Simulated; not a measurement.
SnPt3: band structure with r2SCAN

SnPt3:

```xyz
4
Lattice="4.0000 0.0000 0.0000 0.0000 4.0000 0.0000 0.0000 0.0000 4.0000" Properties=species:S:1:pos:R:3 pbc="T T T"
Pt    2.0000    2.0000    0.0000
Pt    2.0000    0.0000    2.0000
Pt    0.0000    2.0000    2.0000
Sn    0.0000    0.0000    0.0000
```

| Property | Result |
| --- | --- |
| Program | unnamed code |
| Task | band structure |
| Functional | r2SCAN |
| Potentials or basis | all-electron LAPW, scalar-relativistic |
| Cutoff | 239 eV (chosen from the basis error) |
| Basis error allowed | 0.002 eV/atom |
| k mesh | 7 × 7 × 7 |
| Occupations | fermi-dirac, width 0.05 eV |
| Spin | no spin polarisation |

```yaml
Pressure: 4.4 GPa
Band_gap_along_the_path: none (metal or under the smearing width)
```

Levels at the corners of the path, in eV from the Fermi level:
| point | band 71 | band 72 | band 73 | band 74 | band 75 | band 76 | band 77 | band 78 |
| --- | --- | --- | --- | --- | --- | --- | --- | --- |
| Γ | -1.33 | -1.33 | -0.54 | 0.08 | 0.08 | 0.08 | 3.32 | 6.58 |
| X | -2.66 | -2.57 | -1.32 | 0.09 | 2.13 | 4.13 | 4.13 | 5.54 |
| M | -2.85 | -2.29 | -2.04 | -1.67 | 0.91 | 0.91 | 5.54 | 7.09 |
| Γ | -1.33 | -1.33 | -0.54 | 0.08 | 0.08 | 0.08 | 3.32 | 6.58 |
| R | -2.29 | -2.29 | -0.69 | -0.41 | -0.41 | -0.41 | 1.10 | 3.80 |
| X | -2.66 | -2.57 | -1.32 | 0.09 | 2.13 | 4.13 | 4.13 | 5.54 |

Wall time 34 s on 2 threads of Intel(R) Xeon(R) Platinum 8259CL CPU @ 2.50GHz (Skylake/Cascade Lake), with other jobs on the host, peak memory 0.72 GiB.

Caveat: spin-orbit coupling is left out, which moves the levels of the heavy elements.
